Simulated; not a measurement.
**CuNi: equation of state with PBEsol**

CuNi:

```
Cu Ni
1.0
     2.47156    0.00000    0.00000
    -1.23578    2.14044    0.00000
     0.00000    0.00000    4.09997
Cu Ni
1 1
Direct
  0.00000 0.00000 0.50000
  0.66667 0.33333 0.00000
```

The cell comes from a database or a generator and needn't be the stable form of this composition.

```yaml
Program: an electronic-structure code
Task: equation of state
Functional: PBEsol
Potentials_or_basis: all-electron LAPW, scalar-relativistic
Basis_error_allowed: 0.001 eV/atom
k_mesh: 12 × 12 × 7
Occupations: fermi-dirac, width 0.05 eV
Spin: collinear spin, ferromagnetic start
Starting_moments: "[0.6, 1.0] μB"
```

```json
{"Equilibrium volume": "10.78 Å³/atom", "Bulk modulus at fixed shape and positions": "200 GPa", "Pressure derivative of the bulk modulus": "5.0"}
```

Energy against volume, from the lowest point:
```csv
volume (Å³/atom),energy (meV/atom)
10.194,21.61
10.411,7.98
10.628,1.02
10.845,0.00
11.062,4.23
11.279,13.13
11.496,26.15
```

All runs of the series together: 7 min on 2 threads of Arm Neoverse V1 (shared host).

Caveat: the cell was scaled at fixed shape and fractional positions, which overstates the stiffness of a crystal with free parameters, most of all of layers and chains; the starting moments weren't kept.
